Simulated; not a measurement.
Crystal: LuNiC2.

```
CELL_PARAMETERS angstrom
3.44770 0.00000 0.00000
0.00000 2.22836 2.95700
0.00000 -2.22836 2.95700
ATOMIC_POSITIONS crystal
Lu 0.00000 0.99823 0.99823
Ni 0.50000 0.38891 0.38891
C 0.50000 0.54479 0.85307
C 0.50000 0.85307 0.54479
```

The cell is a database's computed one.

```yaml
Program: an electronic-structure code
Task: relaxation of cell and atoms
Functional: BLYP
Potentials_or_basis: built-in PAW
Cutoff: "420 eV (not typed: the program's choice for these potentials)"
k_mesh: 8 × 8 × 8
Occupations: fermi-dirac, width 0.05 eV
Spin: collinear spin, ferromagnetic start
Starting_moments: "[0.0, 1.0, 0.0, 0.0] μB"
```

At the start: volume 11.36 Å³/atom.

Question: Where does the relaxation end?

Answer: It ends after 9 steps and the volume is 12.16 Å³/atom (+7.0 %); space group Amm2 (No. 38, to 0.05 Å); moment 0.00 μB per cell.

The path:
```tsv
step	energy change (eV)	largest force (eV/Å)	volume (Å³)
1	0.0000	0.2742	45.44
2	-0.0775	0.3194	48.59
3	-0.0961	0.1990	48.53
4	-0.0974	0.1258	48.50
5	-0.0982	0.0113	48.52
6	-0.0982	0.0029	48.54
7	-0.1062	0.0045	48.54
8	-0.1061	0.0009	48.62
9	-0.1063	0.0009	48.62
```

Final structure:
```yaml
crystal:
  lattice:
    - [3.55510, 0.00000, 0.00000]
    - [0.00000, 2.26125, 3.02425]
    - [0.00000, -2.26125, 3.02425]
  atoms:
    - { symbol: Lu, position: [0.00000, 0.00024, 0.00024] }
    - { symbol: Ni, position: [0.50000, 0.38635, 0.38635] }
    - { symbol: C, position: [0.50000, 0.54818, 0.85023] }
    - { symbol: C, position: [0.50000, 0.85023, 0.54818] }
```

Caveat: the plane-wave basis is chosen anew once the cell has moved, so the energies of steps on either side of that aren't comparable; the PAW data sets come from PBE, with cores solved anew for the run's functional, which leaves a small shift of forces and pressure; the starting moments weren't kept.

The BLYP cell relaxation behind this (4 atoms in its input) needed 1.9 min on 2 threads of Intel Xeon 6975P-C (Granite Rapids), with a peak memory of 0.67 GiB. The command was `dft run input.yaml --threads 2 --pin off --max-ram 5632MiB --backend cpu --events-out ev --progress --plain --runs-dir out`. The host was shared, and the program was a development build.
